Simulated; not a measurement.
# Stationary points along a deformation path in CaSi₂

Method: DFT LDA, scalar-relativistic, plane waves, PAW. The runs took a 420 eV cutoff, a Γ-centred 15×15×12 mesh and Gaussian smearing (0.15 eV). No spin polarisation. Energies are free energies at this smearing, counted from the undisturbed cell; pressure is positive in compression.

Zero of the scan (relaxed at this level; it needn't be the usual structure):

```xyz
3
Lattice="3.8475 0.0000 0.0000 -1.9237 3.3320 0.0000 0.0000 0.0000 4.7053" Properties=species:S:1:pos:R:3 pbc="T T T"
Ca    0.0000    0.0000    0.0000
Si    0.0000    2.2213    1.9461
Si    1.9237    1.1107    2.7592
```

At fixed volume and fractional coordinates, lengths along (0.000, 0.000, 1.000) are scaled against those across it; ρ is that ratio over its starting value. V = 20.107 Å³/atom. Δσ is the stress along the axis less the mean stress across it (compression positive).

```csv
ρ,ΔE (meV/atom),Δσ (GPa),space group
0.800,115.0,10.09,P-3m1
0.850,66.9,8.72,P-3m1
0.920,19.2,5.37,P-3m1
0.960,4.7,2.69,P-3m1
1.000,0.0,0.06,P-3m1
1.050,7.0,-3.62,P-3m1
1.100,27.8,-6.99,P-3m1
1.200,103.6,-13.84,P-3m1
1.300,219.0,-20.61,P-3m1
```

**Question.** How does the stress give the slope of the energy, and where is the energy stationary?

**Answer.** Along the path d ln(length) is 2/3 d ln ρ on the axis and −1/3 d ln ρ across it, so dE/d ln ρ = −(2/3) V Δσ: the energy falls with ρ where Δσ is positive. Δσ vanishes or changes sign between ρ = 1.000 and 1.050, a minimum (near 1.00 by linear interpolation). Pairs of stationary points between two samples would go unseen, and could change a minimum read from distant neighbours into a maximum.

**Question.** Integrate that slope from ρ = 1 to 1.200 by the trapezoid rule.

**Answer.** With V/N in Å³ and 1 eV/Å³ = 160.2 GPa the slopes at ρ = 1.000, 1.050, 1.100, 1.200 are -5, 303, 585, 1158 meV/atom per unit of ln ρ. The steps add 7.3 + 20.7 + 75.8 = 103.8 meV/atom, against 103.6 from the energies; the trapezoid rule misses the curvature of the slope within each step.

Forces appear on the atoms along this scan, and letting them relax would lower the energy and soften the response. In a metal these slopes depend on the k mesh and the smearing.

Run times: 9 of the runs behind this (LDA single point; inputs of 3 atoms) needed 6 to 9.6 s of wall time each (median 6.9 s), on one thread (processor not recorded). The program was a development build.
